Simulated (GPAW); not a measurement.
The system is Mn3Si.

```
Mn Si
1.0
     0.00000    2.86100    2.86100
     2.86100    0.00000    2.86100
     2.86100    2.86100    0.00000
Mn Si
3 1
Direct
  0.75000 0.75000 0.75000
  0.25000 0.25000 0.25000
  0.50000 0.50000 0.50000
  0.00000 0.00000 0.00000
```

| Item | Value |
| --- | --- |
| Program | GPAW 26.7.0 |
| Task | relaxation of cell and atoms |
| Functional | PBEsol |
| Potentials or basis | PAW data sets generated in the run's folder for this functional |
| Cutoff | 600 eV |
| Basis | pw |
| k mesh | 6 × 6 × 6 |
| Occupations | fermi-dirac, width 0.05 eV |
| Spin | collinear spin, ferromagnetic start |
| Starting moments | [4.0, 4.0, 4.0, 0.0] μB |

At the start: pressure -14.5 GPa; volume 11.71 Å³/atom.

Where does the relaxation end?

Over 4 steps the energy falls by 39.9 meV/atom and the volume is 10.88 Å³/atom (-7.1 %); space group Fm-3m (No. 225, to 0.05 Å); moment 1.07 μB per cell.

Step by step:
```
step  energy change (eV)  largest force (eV/Å)  pressure (GPa)  volume (Å³)
   1              0.0000                0.0000          -14.48        46.84
   2             -0.0442                0.0000          -12.58        46.31
   3             -0.1583                0.0000            1.45        43.22
   4             -0.1598                0.0000           -0.14        43.51
```

Final structure:
```
Mn Si
1.0
     0.00000    2.79170    2.79170
     2.79170    0.00000    2.79170
     2.79170    2.79170    0.00000
Mn Si
3 1
Direct
  0.75000 0.75000 0.75000
  0.25000 0.25000 0.25000
  0.50000 0.50000 0.50000
  0.00000 0.00000 0.00000
```

Caveat: each step starts from the last one's moments, so a moment once lost doesn't come back; the real-space grid changes only in steps as the cell moves.

Time and hardware: the PBEsol cell relaxation behind this (4 atoms in its input) took 8.2 min on one thread of Arm Neoverse V2. The host was shared with other jobs.
